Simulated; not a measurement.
**Strain and the gap of BPO4 (I-4)**

BPO4 (started from an entry of an open crystallographic database), relaxed with r2SCAN. It is tetragonal, I-4 (No. 82); a = 4.352 Å, c = 6.658 Å in the conventional setting, 10.51 Å³ an atom. B has 4 O at 1.46 Å; P has 4 O at 1.53 Å; O has 1 B at 1.46 Å and 1 P at 1.53 Å.

The axes x, y and z are those of this cell:
```
CELL_PARAMETERS angstrom
-2.17586 2.17586 3.32893
2.17586 -2.17586 3.32893
2.17586 2.17586 -3.32893
ATOMIC_POSITIONS crystal
B 0.75000 0.25000 0.50000
P 0.00000 0.00000 0.00000
O 0.38552 0.26563 0.39742
O 0.73437 0.13178 0.11989
O 0.86822 0.98810 0.60258
O 0.01190 0.61448 0.88011
```

Unstrained: With PBE the valence top lies at M and the conduction bottom at Γ, 7.561 eV higher; the smallest vertical gap, at Γ, is 7.776 eV. The r2SCAN gap is indirect, 8.261 eV (M to Γ), below the direct gap of 8.473 eV at Γ. HSE06 gives an indirect gap of 9.515 eV, from M to Γ; the least direct gap is 9.752 eV at Γ. Meshes: PBE 8×8×8, r2SCAN 8×8×8, HSE06 6×6×6. Strains are changes of length per length. After each strain the atoms were relaxed again with r2SCAN within the symmetry that the strain leaves, so tilts or polar shifts that break it weren't tested; points keep the names that they have in the unstrained zone. The values are computed, spin-unpolarised, and not measurements.

Changes of the least gap in eV (an overlap counts as a negative gap):

| strain | volume change (%) | space group | PBE | r2SCAN | HSE06 | energy rise, r2SCAN (meV/atom) |
| --- | --- | --- | --- | --- | --- | --- |
| uniaxial -5.62 % along x | -5.6 | C2 | -0.044 | -0.007 | -0.003 | 17.0 |
| biaxial +3.54 % in x and y, z held | +7.2 | I-4 | -0.272 | -0.314 | -0.316 | 9.4 |
| uniaxial -0.81 % along z | -0.8 | I-4 | +0.043 | +0.046 | +0.042 | 0.4 |

Uniaxial -5.62 % along x, other directions held. HSE06: the gap goes from 9.515 to 9.512 eV (-0.003 eV). Stress change with r2SCAN, compression positive: xx +9.40, yy -2.05, zz +3.58 GPa.

Biaxial +3.54 % in x and y, z held. HSE06: the gap goes from 9.515 to 9.199 eV (-0.316 eV); the edges go from M → Γ to (0.042, -0.042, 0.312) → Γ. Stress change with r2SCAN, compression positive: xx -3.86, yy -3.86, zz -2.95 GPa.

Uniaxial -0.81 % along z, other directions held. HSE06: the gap goes from 9.515 to 9.557 eV (+0.042 eV); the edges move from M → Γ to N → Γ. Stress change with r2SCAN, compression positive: xx +0.44, yy +0.44, zz +1.45 GPa.

Where an edge lies off the special points, it is a point of the mesh or the k point where a search put PBE's edge or least direct gap, reused for the other functionals, whose own edges may lie a little apart.

Coordinates of k points refer to the reciprocal vectors of the primitive cell of the runs.

The meshes of the hybrids are coarse, so their gaps aren't converged to the digits shown.

Wall time of the runs with 6 atoms in the input: PBE single point (4 runs), 4.1 to 7.9 s each; r2SCAN single point (4 runs), 9.4 to 17 s each; HSE06 single point (4 runs), 79 s to 1.7 min each. They ran on 4 threads of Arm Neoverse V1. Launch command: `dft run input.yaml --threads 4 --pin off --max-ram 4608MiB --backend cpu --events-out ev --progress --plain --runs-dir out`. Each time covers all that its run computed. The hosts were shared, and the program was a development build.
